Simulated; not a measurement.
TiSe2: single point with PBE

TiSe2:

```
Se Ti
1.0
     3.53600    0.00000    0.00000
    -1.76800    3.06227    0.00000
     0.00000    0.00000    6.00400
Se Ti
2 1
Direct
  0.66667 0.33333 0.74480
  0.33333 0.66667 0.25520
  0.00000 0.00000 0.00000
```

```yaml
Program: an electronic-structure code
Task: single point
Functional: PBE
Potentials_or_basis: built-in PAW
Cutoff: "420 eV (not typed: the program's choice for these potentials)"
k_mesh: 9 × 9 × 5
Occupations: gaussian, width 0.014 eV
Spin: no spin polarisation
```

The pressure is 1.4 GPa. The largest force is 0.073 eV/Å. The band gap on the k mesh is none (metal or under the smearing width).

Forces on the atoms (eV/Å):
```
Se   0.000  0.000 -0.073
Se   0.000  0.000  0.073
Ti   0.000  0.000  0.000
```

Stress tensor (GPa, compression positive):
```
1.04 0.00 0.00
0.00 1.04 0.00
0.00 0.00 2.22
```

Levels at points of the mesh, in eV from the Fermi level:
```
           k point  band 18  band 19  band 20  band 21  band 22  band 23  band 24  band 25  band 26  band 27
(0.00, 0.00, 0.00)    -2.35    -2.35     0.14     0.43     0.43     0.44     0.44     0.62     3.28     3.28
```

Wall time 5.4 s on 2 threads of Intel(R) Xeon(R) Processor @ 2.50GHz (Skylake/Cascade Lake) (shared host), peak memory 0.42 GiB.

Caveat: this functional lacks dispersion, which binds the layers, so the pressure and a relaxed spacing across them are unreliable.
